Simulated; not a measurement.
The system is TaRu.

```
Ta Ru
1.0
     3.18700    0.00000    0.00000
     0.00000    3.18700    0.00000
     0.00000    0.00000    3.18700
Ta Ru
1 1
Direct
  0.50000 0.50000 0.50000
  0.00000 0.00000 0.00000
```

```yaml
Program: an electronic-structure code
Task: single point
Functional: PBEsol
Potentials_or_basis: built-in PAW
Cutoff: "420 eV (not typed: the program's choice for these potentials)"
k_mesh: 8 × 8 × 8
Occupations: fermi-dirac, width 0.05 eV
Spin: no spin polarisation
```

On this cell: pressure -10.7 GPa; largest force zero by symmetry; band gap on the k mesh none (metal or under the smearing width).

The same run follows on a disturbed copy (atoms moved at random, drawn with an rms of 0.05 Å):

```xyz
2
Lattice="3.1870 0.0000 0.0000 0.0000 3.1870 0.0000 0.0000 0.0000 3.1870" Properties=species:S:1:pos:R:3 pbc="T T T"
Ta    1.5433    1.5920    1.6157
Ru   -0.0075   -0.0529    0.0197
```

Problem. What changes?

Solution. The energy (extrapolated to zero smearing) moves by +3.7 meV/atom; pressure -10.4 GPa; largest force 0.229 eV/Å; band gap on the k mesh none (metal or under the smearing width).

Forces in eV/Å, atoms in the order of the input:
```
Ta   0.148 -0.174 -0.009
Ru  -0.148  0.175  0.009
```

Stress tensor (GPa, compression positive):
```
-10.47  -0.11   0.00
 -0.11 -10.59   0.01
  0.00   0.01 -10.21
```

Caveats: the PAW data sets come from PBE, with cores solved anew for the run's functional, which leaves a small shift of forces and pressure.

Of two timed runs behind this (PBEsol single point; inputs of 2 atoms), the shorter took 1.7 s of wall time and the longer 11 s, on one thread of Intel Xeon at 2.3 GHz. Launch command: `dft run input.yaml --threads 1 --pin off --max-ram 3584MiB --backend cpu --events-out ev --progress --plain --runs-dir out`. The hosts were shared, so the times are rough. The program was a development build.
